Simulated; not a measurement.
Structure: a 14-atom cell of Cs3Bi2Br9 (P-3m1) from a materials database, at its r2SCAN minimum. It is trigonal, P-3m1 (No. 164); conventional cell a = 8.040 Å, c = 9.937 Å, 39.73 Å³ an atom. Around Cs lie 12 Br at 3.98–4.08 Å; around Cs lie 12 Br at 4.02–4.08 Å; around Bi lie 6 Br at 2.74–2.99 Å; around Br lie 1 Bi at 2.74 Å and 4 Cs at 3.98–4.08 Å; around Br lie 2 Bi at 2.99 Å and 4 Cs at 4.02–4.08 Å.

```
Cs Bi Br
1.0
     8.03973    0.00000    0.00000
    -4.01987    6.96261    0.00000
     0.00000    0.00000    9.93698
Cs Bi Br
3 2 9
Direct
  0.33333 0.66667 0.33709
  0.66667 0.33333 0.66291
  0.00000 0.00000 0.00000
  0.33333 0.66667 0.81027
  0.66667 0.33333 0.18973
  0.16725 0.33451 0.66249
  0.66549 0.83275 0.66249
  0.16725 0.83275 0.66249
  0.83275 0.66549 0.33751
  0.83275 0.16725 0.33751
  0.50000 0.50000 0.00000
  0.50000 0.00000 0.00000
  0.00000 0.50000 0.00000
  0.33451 0.16725 0.33751
```

The questions ask for values computed with an electronic-structure code on this geometry. Calculated for a static, non-magnetic cell.

Given (6×6×4 mesh): r2SCAN gives an indirect gap of 2.879 eV, from k = (-0.094, 0.177, 0) to Γ; the least direct gap is 2.885 eV at Γ. Least and direct gap differ so little that the kind isn't settled.

(1) How does the gap change from r2SCAN to PBE+SOC (6×6×4)?

(2) How does the gap change from r2SCAN to HSE06 (3×3×2)?

(3) How does the gap change from r2SCAN to PBE0 (3×3×2)?

(4) What are ε∞ and the Born charges with r2SCAN?

(5) How do these values compare with experiment?

Answers

(1) With PBE+SOC the valence top lies at k = (-0.094, 0.177, 0) and the conduction bottom at A, 1.71 eV higher; the smallest vertical gap, at Γ, is 1.85 eV. The gap differs by -1.17 eV from r2SCAN's.

(2) HSE06 gives an indirect gap of 3.229 eV, from k = (-0.094, 0.177, 0) to Γ; the least direct gap is 3.234 eV at Γ. Least and direct gap differ so little that the kind isn't settled. The gap differs by +0.35 eV from r2SCAN's.

(3) The PBE0 gap is indirect, 3.88 eV (k = (-0.094, 0.177, 0) to Γ), below the direct gap of 3.89 eV at Γ. Least and direct gap differ so little that the kind isn't settled. The gap differs by +1.00 eV from r2SCAN's.

(4) ε∞: 3.70 along x and y, 3.69 along z. Born charges, averaged over directions: Cs +1.28 to +1.32, Bi +4.28, Br -1.66 to -1.25 e. The program notes that the ground state's band table doesn't vouch for all the bands that the response reads.

(5)
Set against measured values:
- Gap, measured 2.5 eV (indirect), one of 2 reports from 2.5 to 2.6 eV: r2SCAN 2.88 (+0.38), PBE+SOC 1.71 (-0.79), HSE06 3.23 (+0.73), PBE0 3.88 (+1.38) eV. Source: 2.5 eV (indirect gap from Tauc plot; UV-vis diffuse reflectance, Tauc plot; powder; Tauc extrapolation assuming an indirect gap; excitonic absorption near the edge may lower the value; “Cs3Bi2Br9/g-C3N4 Direct Z-Scheme Heterojunction for Enhanced Photocatalytic Reduction of CO2 to CO”, 2023, pmc:10601477).
- An end of the range of reports. Source: 2.6 eV (direct gap from Tauc plot; UV-vis diffuse reflectance, Tauc plot; powder; Tauc extrapolation assuming a direct gap; absorption edge of Cs3Bi2Br9 is strongly excitonic, so not necessarily the quasiparticle gap; “Cs3Bi2Br9/g-C3N4 Direct Z-Scheme Heterojunction for Enhanced Photocatalytic Reduction of CO2 to CO”, 2023, pmc:10601477).
Measured gaps include zero-point and thermal shifts, optical ones also the exciton binding, and spin-orbit coupling, which only the levels marked +SOC hold. Reports marked as nanostructured, strained, doped, implanted or mixed samples, and transport gaps, were set aside.

Where an edge lies off the special points, it is a point of the mesh or the k point where a search put PBE's edge or least direct gap, reused for the other functionals, whose own edges may lie a little apart.

Coordinates of k points refer to the reciprocal vectors of the primitive cell of the runs.

The meshes of the hybrids are coarse, so their gaps aren't converged to the digits shown.

PBE's own run along the path (2.54 eV) came before the search for the edges and missed one, so it isn't listed.

Time and hardware: 8 timed runs behind this (inputs of 14 atoms) took 9.8 s to 3.8 min of wall time each (median 28 s), on one NVIDIA H100 GPU, with 2 threads of AMD EPYC 7R13 (Zen 3). Of these: r2SCAN single point, 9.8 s; PBE band structure, 21 s; PBE relaxation, 27 s; r2SCAN relaxation, 29 s; HSE06 single point, 88 s; PBE0 single point, 2.1 min. The times give a sense of scale, and aren't a controlled comparison. The hosts were shared with other jobs. The program was a development build.
